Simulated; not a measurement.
NbAl3: the effect of target pressure

Crystal: NbAl3.

```
Nb Al
1.0
    -1.91698    1.91698    4.29245
     1.91698   -1.91698    4.29245
     1.91698    1.91698   -4.29245
Nb Al
1 3
Direct
  0.00000 0.00000 0.00000
  0.25000 0.75000 0.50000
  0.75000 0.25000 0.50000
  0.50000 0.50000 0.00000
```

The cell comes from a database or a generator and needn't be the stable form of this composition.

Alike in all runs:

| Property | Result |
| --- | --- |
| Program | unnamed code |
| Task | relaxation of cell and atoms |
| Functional | PBEsol |
| Potentials or basis | built-in PAW |
| Cutoff | 420 eV (not typed: the program's choice for these potentials) |
| k mesh | 10 × 10 × 10 |
| Occupations | fermi-dirac, width 0.05 eV |
| Spin | no spin polarisation |

Each run relaxes the cell or the atoms first.

```csv
target pressure,relaxed volume (Å³/atom)
0 GPa,15.66
2 GPa,?
5 GPa,15.12
10 GPa,14.66
20 GPa,13.91
30 GPa,13.31
```

Question: What does the run with target pressure 2 GPa give?

Answer: Relaxed volume 15.43 Å³/atom.

Worked out: In Murnaghan's law V^(-B') rises as a straight line in P. The other rows fit best with B' = 3.8, V0 = 15.66 Å³/atom and B0 = 133 GPa, which gives 15.43 Å³/atom at 2 GPa, against the run's 15.43.

Caveats: the plane-wave basis is chosen anew once the cell has moved, so the energies of steps on either side of that aren't comparable; the PAW data sets come from PBE, with cores solved anew for the run's functional, which leaves a small shift of forces and pressure; the volume moved by over 15 % (some runs).

Run times: 6 timed runs behind this (PBEsol cell relaxation; inputs of 4 atoms) took 17 to 25 s of wall time each (median 19 s), on 2 threads of Arm Neoverse V1. Launch command: `dft run input.yaml --threads 2 --pin off --max-ram 5632MiB --backend cpu --events-out ev --progress --plain --runs-dir out`. The hosts were shared, and the program was a development build.
